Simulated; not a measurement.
Energy ranking of BaLiF₃ structures

Method: DFT PBE, scalar-relativistic, plane waves, PAW. Settings: cutoff 420 eV, Γ-centred meshes no coarser than 0.19 Å⁻¹ for metals and 0.3 Å⁻¹ for insulators (2π included), Gaussian smearing.

Temperature and zero-point effects are left out. Only the structures computed here compete, so a lower one can exist. No run is spin-polarised.

```tsv
#	started from	space group	atoms	V (Å³/atom)	ΔE (meV/atom)	gap on mesh (eV)
1	database cell	Pm-3m (No. 221)	5	13.1	0	6.67
2	hexagonal perovskite (2H) type	P6_3/mmc (No. 194)	10	13.2	24	7.29
```

The lowest structure: Space group Pm-3m (No. 221), cubic, a = 4.035 Å. Around Ba lie 12 F at 2.85 Å; around Li lie 6 F at 2.02 Å; F is coordinated by 2 Li at 2.02 Å. Its energy against the elements is -3.488 eV/atom. Formation energies are uncorrected and refer to the lowest elemental structures computed at the same level (F₂ as a molecule).

```
Ba Li F
1.0
     4.03471    0.00000    0.00000
     0.00000    4.03471    0.00000
     0.00000    0.00000    4.03471
Ba Li F
1 1 3
Direct
  0.00000 0.00000 0.00000
  0.50000 0.50000 0.50000
  0.00000 0.50000 0.50000
  0.50000 0.50000 0.00000
  0.50000 0.00000 0.50000
```

The second: Space group P6_3/mmc (No. 194), hexagonal, a = 5.692 Å, c = 4.704 Å. Ba is coordinated by 12 F at 2.85–2.88 Å; Li is coordinated by 6 F at 2.00 Å and 2 Li at 2.35 Å; around F lie 2 Li at 2.00 Å.

Timing: 9 of the runs behind this took 3.3 to 53 s of wall time each (median 5.8 s), on 1 to 2 threads of Arm Neoverse V1 or Intel Xeon 6975P-C (Granite Rapids), where recorded. Of these: PBE cell relaxation (5 runs), 4.7 to 53 s each on 1 to 2 threads; PBE relaxation (2 atoms), 25 s on one thread. The times give a sense of scale, and aren't a controlled comparison. Some hosts were shared, so the times are rough. The program was a development build.
